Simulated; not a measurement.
Crystal: TaS2.

```
Ta S
1.0
     3.35000    0.00000    0.00000
    -1.67500    2.90119    0.00000
     0.00000    0.00000    5.86000
Ta S
1 2
Direct
  0.00000 0.00000 0.00000
  0.66667 0.33333 0.75000
  0.33333 0.66667 0.25000
```

```yaml
Program: an electronic-structure code
Task: relaxation of cell and atoms
Functional: HSE06
Potentials_or_basis: built-in PAW
Cutoff: "420 eV (not typed: the program's choice for these potentials)"
k_mesh: 5 × 5 × 3
Occupations: fermi-dirac, width 0.05 eV
Spin: no spin polarisation
```

At the start: volume 18.98 Å³/atom.

Task: Where does the relaxation end?

Result: It ends after 14 steps and the volume is 22.50 Å³/atom (+18.5 %); space group P-3m1 (No. 164, to 0.05 Å).

The path:
```
step  energy change (eV)  largest force (eV/Å)  volume (Å³)
   1              0.0000                0.8276        56.95
   2             -0.0681                0.3874        61.15
   3             -0.0826                0.1008        63.08
   4             -0.0881                0.0698        63.21
   5             -0.0895                0.0291        63.94
   6             -0.0902                0.0024        64.87
   7             -0.0903                0.0012        65.05
   8             -0.0903                0.0011        65.50
   9             -0.0944                0.0003        65.50
  10             -0.0948                0.0084        66.55
  11             -0.0948                0.0014        67.18
  12             -0.0948                0.0081        67.51
  13             -0.0948                0.0037        67.49
  14             -0.0952                0.0038        67.49
```

Final structure:
```yaml
crystal:
  lattice:
    - [3.37664, 0.00000, 0.00000]
    - [-1.68832, 2.92426, 0.00000]
    - [0.00000, 0.00000, 6.83498]
  atoms:
    - { symbol: Ta, position: [0.00000, 0.00000, 0.00000] }
    - { symbol: S, position: [0.66667, 0.33333, 0.77958] }
    - { symbol: S, position: [0.33333, 0.66667, 0.22042] }
```

Caveat: the k mesh is coarse (spacing up to 0.43 Å⁻¹), so the values aren't converged, least of all with exact exchange; the volume moved by over 15 %; the plane-wave basis is chosen anew once the cell has moved, so the energies of steps on either side of that aren't comparable; this functional lacks dispersion, which binds the layers, so the pressure and a relaxed spacing across them are unreliable, and here the layers came unbound; the volume moved by +19 % from the deposited cell, more than functionals usually miss; the PAW data sets come from PBE, with cores solved anew for the run's functional, which leaves a small shift of forces and pressure.

Cost: the HSE06 cell relaxation behind this (3 atoms in its input) took 11 min of wall time on 2 threads of Intel Xeon at 2.5 GHz (Skylake/Cascade Lake), with a peak memory of 1.1 GiB. The command was `dft run input.yaml --threads 2 --pin off --max-ram 5632MiB --backend cpu --events-out ev --progress --plain --runs-dir out`. The host was shared, so the time is rough. The program was a development build.
